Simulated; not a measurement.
**Which way does GaS + InSe ⇌ GaSe + InS run?**

Plane-wave DFT with scalar-relativistic PAW potentials, cutoff 420 eV, Γ-centred meshes chosen by cell and gap, Gaussian smearing with energies taken to zero width. Every cell was relaxed (cell and atoms) in a run of its own, within the symmetry of its start. Functional: PBE.

Total energies hold large constants for each element; a whole number of eV per atom of each element is taken off below, which cancels in a balanced reaction.

```csv
compound,lowest structure computed,structures tried,V (Å³/atom),gap on mesh (eV),"E (eV per formula unit, common shift removed)"
GaS,P6_3/mmc,3,25.36,2.03,-1.4005
InSe,P6_3/mmc,7,33.32,0.70,-0.9757
GaSe,R3m,6,28.70,1.34,-1.2886
InS,Pnnm,6,26.08,1.50,-0.9355
```

**Question.** Work out the reaction energy at 0 K.

**Answer.** ΔE = E(GaSe) + E(InS) − E(GaS) − E(InSe) = 0.152 eV, or 15 kJ per mole of reaction (38 meV/atom). The left side is lower: Ga takes S and In takes Se. All four are computed as solids; where they are solids at ordinary conditions entropy changes little. A lower structure that wasn't tried would shift the value, and mixed crystals may lie lower than either side.

Each cell of GaS, GaSe, InSe holds layers, and where no dispersion correction was added their binding is poorly described.

Timing: 4 timed runs behind this (PBE cell relaxation; inputs of 4 to 8 atoms) took 5.9 s to 8.6 min of wall time each, on 1 to 4 threads of various AMD EPYC, Arm Neoverse and Intel Xeon processors. Launch command of the longest: `dft run input.yaml --threads 1 --pin off --max-ram 2560MiB --backend cpu --events-out ev --progress --plain --runs-dir out`. The hosts were shared with other jobs. The program was a development build.
